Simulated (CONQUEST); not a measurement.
Write the native input for CONQUEST 1.3 that does the following.

```yaml
Task: single point
Functional: PBE
Potentials_or_basis: PseudoDojo NC PBE, DZP, multi-site functions of range 5 bohr, grid cutoff 120 Ha
k_mesh: 7 × 5 × 4
Occupations: fermi-dirac, width 0.05 eV
Spin: no spin polarisation
Solver: diagonalisation
SCF_tolerance: 1e-06
```

SnS2 (Berndtite-2T):

```
Sn S
1.0
     3.63900    0.00000    0.00000
     0.00000    5.86800    0.00000
     0.00000    0.00000    6.30293
Sn S
2 4
Direct
  0.49345 0.00451 0.49508
  0.99345 0.00451 0.99508
  0.00239 0.74897 0.33016
  0.50239 0.74897 0.83016
  0.49968 0.24460 0.16807
  0.99968 0.24460 0.66807
```

The cell isn't the ideal one: atoms moved at random, drawn with an rms of 0.05 Å.

These files were run (other wordings do the same):

Conquest_input

```
IO.Title SnS2
IO.Coordinates coords.dat
IO.FractionalAtomicCoords T
IO.Iprint 2
IO.Iprint_init 1
General.NumberOfSpecies 2
General.PseudopotentialType hamann
AtomMove.TypeOfRun static
AtomMove.FullStress T
Grid.GridCutoff 120
DM.SolutionMethod diagon
Diag.MPMesh T
Diag.GammaCentred T
Diag.MPMeshX 7
Diag.MPMeshY 5
Diag.MPMeshZ 4
Diag.kT 0.00183747
minE.SCTolerance 1e-6
Basis.MultisiteSF T
Multisite.LFD T
Multisite.Smear T
SC.MaxIters 100
IO.AtomChargeOutput T
%block ChemicalSpeciesLabel
1 118.710 Sn
2 32.070 S
%endblock
%block Sn
Atom.NumberOfSupports 9
Atom.MultisiteRange 5
Atom.LFDRange 5
%endblock
%block S
Atom.NumberOfSupports 4
Atom.MultisiteRange 5
Atom.LFDRange 5
%endblock
```

coords.dat

```
    6.8767133675     0.0000000000     0.0000000000
    0.0000000000    11.0889128993     0.0000000000
    0.0000000000     0.0000000000    11.9108169421
6
  0.4934460000   0.0045100000   0.4950780000 1 T T T
  0.9934460000   0.0045100000   0.9950780000 1 T T T
  0.0023945000   0.7489740000   0.3301575000 2 T T T
  0.5023945000   0.7489740000   0.8301575000 2 T T T
  0.4996780000   0.2445990000   0.1680670000 2 T T T
  0.9996780000   0.2445990000   0.6680670000 2 T T T
```

Potentials or basis: PseudoDojo NC PBE, DZP, multi-site functions of range 5 bohr, grid cutoff 120 Ha.

Command:

```sh
$ Conquest
```

It gave:

```yaml
Pressure: 9.3 GPa
Largest_force: 1.426 eV/Å
Band_gap_on_the_k_mesh: 2.09 eV
Mulliken_charges: Sn +0.11; S -0.07, -0.04 e
```

Caveat: Mulliken charges move with the basis; multi-site functions contract the basis, which raises the energy a little and makes forces and stress less exact; spin-orbit coupling is left out, which moves the levels of the heavy elements; an odd mesh through Γ misses points on the zone boundary, where band edges often lie; the basis of atomic orbitals isn't converged, which shifts pressures, moduli and gaps.

Wall time 45 s on 1 thread of Intel(R) Xeon(R) Platinum 8488C (Sapphire Rapids), on a shared host, peak memory 0.77 GiB.
